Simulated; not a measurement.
# How settings move the results for Ac

```xyz
1
Lattice="0.0000 2.6555 2.6555 2.6555 0.0000 2.6555 2.6555 2.6555 0.0000" Properties=species:S:1:pos:R:3 pbc="T T T"
Ac    0.0000    0.0000    0.0000
```

The conventional cell has a = 5.311 Å, b = 5.311 Å, c = 5.311 Å, α = 90.00°, β = 90.00°, γ = 90.00°. Ac (atom 1) has 12 Ac at 3.76 Å as nearest neighbours.

The geometry is COD entry 9008458, unchecked; take it as a test cell.

Spin–orbit coupling is left out, though it moves levels of the heavy atoms by tenths of an eV or more.

Method: DFT, PBE, all-electron LAPW, scalar-relativistic.

Settings: a Γ-centred 13×13×13 k mesh, Fermi–Dirac smearing of 0.05 eV, basis error target 0.5 meV/atom, no spin polarisation. One setting is then changed at a time.

```tsv
basis error target (meV/atom)	free energy less the base's (meV/atom)	P (GPa)	cutoff chosen (eV)
0.5 (base)	0.0	6.04	125
3	0.4	6.04	102
10	1.6	6.05	87
30	4.9	6.06	75
0.1	-0.1	6.04	148
```

Cost: 5 timed runs behind this took 2.8 to 9.3 s of wall time each (median 4.5 s), on one thread (processor not recorded). The program was a development build.
